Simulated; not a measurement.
Runs of the program on W. It takes space group Im-3m (No. 229, cubic). Conventional cell: a = 3.165 Å, b = 3.165 Å, c = 3.165 Å, α = 90.00°, β = 90.00°, γ = 90.00°. W (site symmetry m-3m) is surrounded by 8 W at 2.74 Å.

```tsv
task	level	potentials or basis	spin	U	cell	k mesh	cutoff (eV)	smearing	gap on the mesh (eV)	pressure (GPa)	relaxed volume (Å³/atom)
density of states	r2SCAN	all-electron LAPW, scalar-relativistic	off	-	volume scaled by 0.88	12 × 12 × 12	320	methfessel-paxton 0.2 eV	none	53.6	-
single point	LDA	all-electron LAPW, scalar-relativistic	off	-	as given	12 × 12 × 12	286	gaussian 0.05 eV	none	(a)	-
relaxation of cell and atoms	PBEsol+D4	all-electron LAPW, scalar-relativistic	off	-	relaxed	12 × 12 × 12	-	fermi-dirac 0.05 eV	-	0.0	15.50
relaxation of the atoms	PBEsol+D3(BJ)+U	all-electron LAPW, scalar-relativistic	off	W d U = 5.3 eV	atoms relaxed from: cell strained at random at fixed volume	12 × 12 × 12	-	gaussian 0.01 eV	none	-5.4	-
band structure	PBEsol+U	all-electron LAPW, relativistic spinors	non-collinear, random start, SOC	W d U = 2 eV	cell strained at random at fixed volume	9 × 9 × 9	304	fermi-dirac 0.05 eV	-	-0.3	-
band structure	revPBE	all-electron LAPW, scalar-relativistic	off	-	as given	12 × 12 × 12	286	fermi-dirac 0.05 eV	-	8.7	-
relaxation of cell and atoms	BLYP+D4	all-electron LAPW, scalar-relativistic	off	-	relaxed	12 × 12 × 12	-	fermi-dirac 0.05 eV	-	0.0	15.95
relaxation of cell and atoms	LDA	all-electron LAPW, scalar-relativistic	off	-	relaxed	12 × 12 × 12	-	fermi-dirac 0.05 eV	-	0.0	(b)
```

Alike in all rows: basis error allowed 0.001 eV/atom.

**Question.** Fill in the values left out.

**Answer.** (a) -9.0; (b) 15.40.

Caveats: U is the effective U less J, on atomic orbitals that reach past the spheres (some runs); the U is typed as a test and isn't derived for this compound (some runs); so large a pressure means that the cell lies far from this level's equilibrium, or that cutoff or potentials fall short (some runs); the relaxation stopped at its first step, so nothing moved (some runs); U without spin polarisation on a metal has little footing (some runs); pairwise dispersion overbinds metals, which lowers pressure and volume (some runs); the k mesh is thin for a metal, which can move the energy by tens of meV per atom (some runs).

A k mesh can miss the band edges, and rows without SOC leave out spin-orbit coupling on W.

A gap of «none» marks a metal or a gap under the smearing width.

Runs at the PBE level aren't shown here.

Run times: 8 timed runs behind this took 8.2 s to 13 min of wall time each (median 33 s), on one thread of Arm Neoverse V1 or Intel Xeon at 2.7 GHz. For example: LDA single point, 8.2 s; revPBE band structure, 11 s; LDA cell relaxation, 32 s; PBEsol+D4 cell relaxation, 33 s; PBEsol+D3(BJ)+U relaxation, 3.3 min; PBEsol+U band structure with spin-orbit coupling, 13 min. Launch command: `dft run input.yaml --threads 1 --pin off --max-ram 3072MiB --backend cpu --events-out ev --progress --plain --runs-dir out`. This isn't a like-for-like benchmark. The hosts were shared, and the program was a development build.
